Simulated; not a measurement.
**Trial inputs on Cd$_{2}$Hg**

All trials start from this input:

```yaml
crystal:
  lattice:
    - [-2.0090242229, 2.0090242229, 4.2908676825]
    - [2.0090242229, -2.0090242229, 4.2908676825]
    - [2.0090242229, 2.0090242229, -4.2908676825]
  atoms:
    - { symbol: Cd, position: [0.33421011, 0.33421011, 0.0] }
    - { symbol: Cd, position: [0.66578988, 0.66578988, 0.0] }
    - { symbol: Hg, position: [0.0, 0.0, 0.0] }
basis:
  ecutwfc: 420
kpoints:
  mp_grid: { grid: [6, 6, 6] }
hamiltonian:
  xc: pbe
scf:
  occupations: { method: gaussian, width: 0.1 }
output:
  forces: true
  stress: true
  eigenvalues: true
```

Command:

```bash
dft run input.yaml --threads 1 --pin off --max-ram 1331MiB --backend cpu --events-out ev --progress --plain --runs-dir out
```

The run converges in 6 SCF iterations on 30 irreducible k-points: pressure 1.95 GPa, largest force 0.046 eV/Å, no gap.

These settings were drawn at random to show what each does; none of the numbers is a converged property of the crystal. Each trial's input is given as a difference from the reference's; energies are extrapolated to zero smearing where there is one, and pressure is positive in compression.

**Question.** Trial 1:

```diff
 scf:
-  occupations: { method: gaussian, width: 0.1 }
+  occupations: { method: tetrahedron_uncorrected }
```

What does the program give?

**Answer.** The run converges in 6 SCF iterations on 30 irreducible k-points: energy 62.9 meV per atom above the reference, pressure 2.47 GPa, largest force 0.068 eV/Å, no gap. It warns that the printed bands weren't solved further after the SCF.

**Question.** Trial 2:

```diff
-basis:
-  ecutwfc: 420
+basis: {}
 hamiltonian:
+  pseudopotentials: { kind: nc }
 scf:
-  occupations: { method: gaussian, width: 0.1 }
+  occupations: { method: gaussian, width: 1.4 }
+  sigma: 0.05
+  max_iter: 63
```

How does this run end?

**Answer.** The program refuses the input:

```text
Error: YAML parse error: error: line 18 column 3: unknown field `sigma`, expected one of max_iter, algorithm, n_extra_bands, self_checks, convergence, lower_state_search, omitted_lower_state_checks, lower_solution_reach, mixing, occupations, eigensolver, initial_density, exx
```

Next try, without the unknown key:

```diff
 scf:
-  sigma: 0.05
```

The run converges in 9 SCF iterations on 30 irreducible k-points: at 1071 eV, the cutoff that these potentials take when none is typed, pressure 2.98 GPa, largest force 0.040 eV/Å, no gap.

**Question.** Trial 3:

```diff
 crystal:
   lattice:
-    - [-2.0090242229, 2.0090242229, 4.2908676825]
-    - [2.0090242229, -2.0090242229, 4.2908676825]
-    - [2.0090242229, 2.0090242229, -4.2908676825]
+    - [-2.1229797036, 2.1229797036, 4.5342534436]
+    - [2.1229797036, -2.1229797036, 4.5342534436]
+    - [2.1229797036, 2.1229797036, -4.5342534436]
 kpoints:
-  mp_grid: { grid: [6, 6, 6] }
+  mp_grid: { grid: [2, 1, 2], shift: [0.5, 0.5, 0] }
 scf:
+  conv_thr: 1.0e-08
+  max_iter: 55
```

What happens?

**Answer.** The program refuses the input:

```text
Error: YAML parse error: error: line 18 column 3: unknown field `conv_thr`, expected one of max_iter, algorithm, n_extra_bands, self_checks, convergence, lower_state_search, omitted_lower_state_checks, lower_solution_reach, mixing, occupations, eigensolver, initial_density, exx
```

Next try, without the unknown key:

```diff
 scf:
-  conv_thr: 1.0e-08
```

The run converges in 7 SCF iterations on 2 irreducible k-points: energy 544 meV per atom below the reference, pressure -5.32 GPa, largest force 0.172 eV/Å, gap on the sampled k-points 2.02 eV (the reference is a metal, so it comes from the sampling or the changed settings). It warns that the mesh lowers the symmetry.

**Question.** Trial 4:

```diff
 kpoints:
-  mp_grid: { grid: [6, 6, 6] }
+  mp_grid: { grid: [5, 1, 5], shift: [0, 0, 0.5] }
+magnetization:
+  spin_polarized: true
+  initial_magnetization: 2.0
+  spin_locking: { lock_magnetization: hard }
```

What does the program give?

**Answer.** The run converges in 9 SCF iterations on 9 irreducible k-points: energy 1.05 eV per atom above the reference, pressure 9.05 GPa, largest force 0.089 eV/Å, no gap, cell moment 2.00 μB. It warns that the SCF threshold is loose for the stress; that the mesh lowers the symmetry.